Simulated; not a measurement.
## ScCuO2, a database entry at a rescaled volume

```xyz
8
Lattice="3.2384 0.0000 0.0000 -1.6192 2.8046 0.0000 0.0000 0.0000 11.4852" Properties=species:S:1:pos:R:3 pbc="T T T"
Cu   -0.0002    1.8698    2.8713
Cu    1.6191    0.9348    8.6139
Sc    0.0000    0.0000    0.0000
Sc    0.0000    0.0000    5.7426
O    -0.0002    1.8698    1.0273
O     1.6191    0.9348    6.7699
O    -0.0002    1.8698    4.7152
O     1.6192    0.9350   10.4578
```

Method: r2SCAN, collinear spin; PAW, plane waves to 500 eV, 8×8×2 Γ-centred mesh, fermi-dirac occupations (width 0.1 eV), atoms fixed.

The state carries no moments; the state need not be the lowest.

(1) How is the charge shared?

(2) Which orbitals make up the band edges?

(3) Metal or insulator? Give the gap.

(4) Which atom feels the largest force, and which way?

Origin: a database entry at a rescaled volume. Caveats: the input typed no starting moments.

## Answers

(1) Bader charges in e: Sc +2.10, Cu +0.58, O -1.34. In the mean Sc gives up most and O takes most.

(2) Within 0.7 eV of the edges, the states project mainly on Cu d (73 %) and O p (16 %) below the gap and on Sc d (51 %) and Cu s (15 %) above it.

(3) The gap is 2.58 eV, direct at the points sampled.

(4) The largest is on O7 (and as large on other atoms): 0.06 eV/Å, components (0.00, 0.00, -0.06). It makes 1° with the line to a nearest neighbour, Cu1 at 1.84 Å, pointing towards it.

Cost: the run behind this (8 atoms in its input) took 3.3 min of wall time on one thread (processor not recorded). The program was a development build.
